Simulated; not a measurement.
**YMn2Si2: computed properties**

Theory: DFT PBE, scalar-relativistic, plane waves, PAW.

Cutoff 420 eV; k points 12×12×12 on the computed 5-atom cell (Γ-centred); Gaussian smearing, width 0.10 eV; collinear spin from starting moments 0 1.99 1.99 0 0 μB.

The structure is relaxed at this level of theory with its symmetry kept. Whether it is the stable form of this composition wasn't checked.

```
Y Mn Si
1.0
    -1.94451    1.94451    5.17291
     1.94451   -1.94451    5.17291
     1.94451    1.94451   -5.17291
Y Mn Si
1 2 2
Direct
  0.00000 0.00000 0.00000
  0.75000 0.25000 0.50000
  0.25000 0.75000 0.50000
  0.37969 0.37969 0.00000
  0.62031 0.62031 0.00000
```

* Space group: I4/mmm (No. 139)
* Volume per atom: 15.65 Å³
* Formation energy from the elements' standard states (uncorrected): -0.623 eV/atom
* Kohn–Sham band gap: none (metal)
* Density of states at the Fermi level: 2.87 states/eV per cell
* Löwdin character within 0.5 eV of the Fermi level: Mn 3d 64 %, Y 4d 18 %, Si 3p 10 %, unprojected 5 %
* Bader charges (e): Y (1 in the cell) 1.60, Mn (2 in the cell) 0.04, Si (2 in the cell) -0.84
* Total moment: 3.55 μB per cell
* Site moments (μB; atoms counted from 1 over the whole cell): Y (atom 1) -0.06, Mn (atom 2) 1.81, Mn (atom 3) 1.81, Si (atom 4) -0.06, Si (atom 5) -0.06

Only parallel moments were tried here.

Only this magnetic start was tried.

Timing: 4 timed runs behind this (inputs of 2 to 29 atoms) took 1.4 s to 8.1 min of wall time each, on 1 to 10 threads of Intel Xeon Platinum 8259CL (Skylake/Cascade Lake) or Intel Xeon at 2.5 GHz (Skylake/Cascade Lake), where recorded. Launch command of the longest: `dft run input.yaml --threads 1 --pin off --max-ram 2560MiB --backend cpu --events-out ev --progress --plain --runs-dir out`. Some hosts were shared, and the program was a development build.
